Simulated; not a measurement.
**How the functional moves the response of MgSe (Fm-3m) (r²SCAN, PBEsol)**

```
CELL_PARAMETERS angstrom
0.00000 2.73611 2.73611
2.73611 0.00000 2.73611
2.73611 2.73611 0.00000
ATOMIC_POSITIONS crystal
Mg 0.00000 0.00000 0.00000
Se 0.50000 0.50000 0.50000
```

This cell (20.48 Å³ an atom) was relaxed by PAW under r²SCAN, and each functional gets its own cell relaxed so. Quantity: Kohn-Sham band edges (generalised Kohn-Sham for r²SCAN; the gap between refined extrema, the direct gap on the fine mesh).

Runs: (1) r²SCAN, all-electron LAPW, scalar-relativistic; k mesh 8×8×8, fixed occupations, basis error target 1 meV/atom. (2) PBEsol, all-electron LAPW, scalar-relativistic; k mesh 8×8×8, fixed occupations, basis error target 1 meV/atom.

Under r²SCAN: gap = 2.48 eV, least direct gap = 3.44 eV, electron conductivity mass = 0.298 mₑ, ε∞ without local fields (PAW) = 5.98.

Problem. Which way does PBEsol move the volume, and by how much?

Solution. a = 5.451 Å, 20.25 Å³ an atom: 1.2 % smaller.

Problem. What does PBEsol give for these quantities?

Solution. 

```json
{"quantity": "gap", "r²SCAN": "2.48 eV", "PBEsol": "1.77 eV", "change": "-28 %"}
{"quantity": "least direct gap", "r²SCAN": "3.44 eV", "PBEsol": "2.50 eV", "change": "-27 %"}
{"quantity": "electron conductivity mass", "r²SCAN": "0.298 mₑ", "PBEsol": "0.283 mₑ", "change": "-5 %"}
{"quantity": "ε∞ without local fields (PAW)", "r²SCAN": "5.98", "PBEsol": "7.30", "change": "+22 %"}
```

Known limits: no spin-orbit coupling on heavy atoms; semilocal gaps are low, and light masses and ε∞ follow the gap.

Timing: 6 timed runs behind this (inputs of 2 atoms) took 5 to 38 s of wall time each (median 30 s), on one thread of Arm Neoverse V2 or Intel Xeon Platinum 8488C (Sapphire Rapids). Among them: PBEsol band structure (2 runs), 24 to 38 s each; r2SCAN band structure (2 runs), 36 s each. Each time covers all that its run computed. The hosts were shared, so the times are rough. The program was a development build.
